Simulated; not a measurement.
Level of theory: DFT PBE, scalar-relativistic, plane waves, PAW. All cells share a 420 eV cutoff and Γ-centred k meshes spaced at most about 0.3 Å⁻¹ (about 0.25 or finer for metals, 2π included). No spin polarisation.

These are static total energies at zero pressure.

Two forms of AlBW were relaxed alike.

1.

```cif
data_structure
_symmetry_space_group_name_H-M 'P4/mmm'
_symmetry_Int_Tables_number 123
_cell_length_a 3.0873
_cell_length_b 3.0873
_cell_length_c 4.1525
_cell_angle_alpha 90.000
_cell_angle_beta 90.000
_cell_angle_gamma 90.000
_cell_volume 39.58
loop_
_atom_site_label
_atom_site_type_symbol
_atom_site_symmetry_multiplicity
_atom_site_Wyckoff_symbol
_atom_site_fract_x
_atom_site_fract_y
_atom_site_fract_z
_atom_site_occupancy
Al1 Al 1 c 0.50000 0.50000 0.00000 1
B1 B 1 d 0.50000 0.50000 0.50000 1
W1 W 1 b 0.00000 0.00000 0.50000 1
```

2.

```cif
data_structure
_symmetry_space_group_name_H-M 'P-6m2'
_symmetry_Int_Tables_number 187
_cell_length_a 3.0970
_cell_length_b 3.0970
_cell_length_c 9.3814
_cell_angle_alpha 90.000
_cell_angle_beta 90.000
_cell_angle_gamma 120.000
_cell_volume 77.92
loop_
_atom_site_label
_atom_site_type_symbol
_atom_site_symmetry_multiplicity
_atom_site_Wyckoff_symbol
_atom_site_fract_x
_atom_site_fract_y
_atom_site_fract_z
_atom_site_occupancy
Al1 Al 2 g 0.00000 0.00000 0.36857 1
B1 B 1 e 0.66667 0.33333 0.00000 1
B2 B 1 d 0.33333 0.66667 0.50000 1
W1 W 2 h 0.33333 0.66667 0.14730 1
```

Problem. Which form is favoured at zero pressure, and by what margin per atom?

Solution. Cell 1 is lower, by 79 meV/atom. Cell 1 has space group P4/mmm (No. 123), 13.2 Å³/atom and no gap on its mesh; cell 2 has space group P-6m2 (No. 187), 13.0 Å³/atom and no gap. Counting B atoms around Al and W (those within 1.25 times the shortest such distance or 1.15 times the sum of covalent radii), cell 1 has Al 2, W 4 and cell 2 has Al 3, W 3. Even the lower one lies +0.18 eV/atom against the reference forms of the elements (uncorrected), so neither is stable at this level. In cell 1, Al is surrounded by 2 B at 2.08 Å and 8 W at 3.01 Å; around B lie 2 Al at 2.08 Å and 4 W at 2.18 Å; W is surrounded by 4 B at 2.18 Å, 8 Al at 3.01 Å and 4 W at 3.09 Å. In cell 2, around Al lie 3 B at 2.17 Å, 1 Al at 2.47 Å and 3 W at 2.74 Å; B on its first site is surrounded by 6 W at 2.26 Å; W has 3 B at 2.26 Å, 3 Al at 2.74 Å, 1 W at 2.76 Å and 6 W at 3.10 Å; 1 more site not described. Both come from invented guesses. The lowest form computed isn't among them: it has space group Cmcm (No. 63), 11.7 Å³/atom, is reached from a cell as deposited in COD and lies 0.48 eV/atom below the best shown.

Spin–orbit coupling, which can matter for W, is left out. Cells relaxed within their symmetry can be saddle points. Some structure types and database cells were kept out of the candidates from the start, so a known form may be missing.
